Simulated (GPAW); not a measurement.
MnNi3:

```
CELL_PARAMETERS angstrom
3.59300 0.00000 0.00000
0.00000 3.59300 0.00000
0.00000 0.00000 3.59300
ATOMIC_POSITIONS crystal
Ni 0.50000 0.50000 0.00000
Ni 0.50000 0.00000 0.50000
Ni 0.00000 0.50000 0.50000
Mn 0.00000 0.00000 0.00000
```

Base run:

- Program: GPAW 26.7.0
- Functional: PBEsol
- Potentials or basis: PAW data sets generated in the run's folder for this functional
- Cutoff: 600 eV
- Basis: pw
- k mesh: 6 × 6 × 6
- Occupations: fermi-dirac, width 0.05 eV
- Spin: collinear spin, ferromagnetic start
- Starting moments: [1.0, 1.0, 1.0, 4.0] μB
- Hubbard terms: Mn d U = 4 eV

Its results: pressure -0.7 GPa; net moment 5.66 μB per cell; site moments Ni +0.54; Mn +4.04 μB.

Problem. The run is repeated on the same cell with these changes: hubbard terms from Mn d U = 4 eV to Mn d U = 1 eV. What comes out?

Solution. Pressure -8.5 GPa; net moment 5.01 μB per cell; site moments Ni +0.52; Mn +3.47 μB.

Caveats: the stock nickel data set gives pressures a few GPa off other programs; the U is typed as a test and isn't derived for this compound.

Not every run made on this cell is shown here.

Two timed runs behind this (PBEsol+U band structure; inputs of 4 atoms) took 2.1 min of wall time each, on one thread of Intel Xeon 6975P-C (Granite Rapids). The hosts were shared with other jobs, which can slow a run.
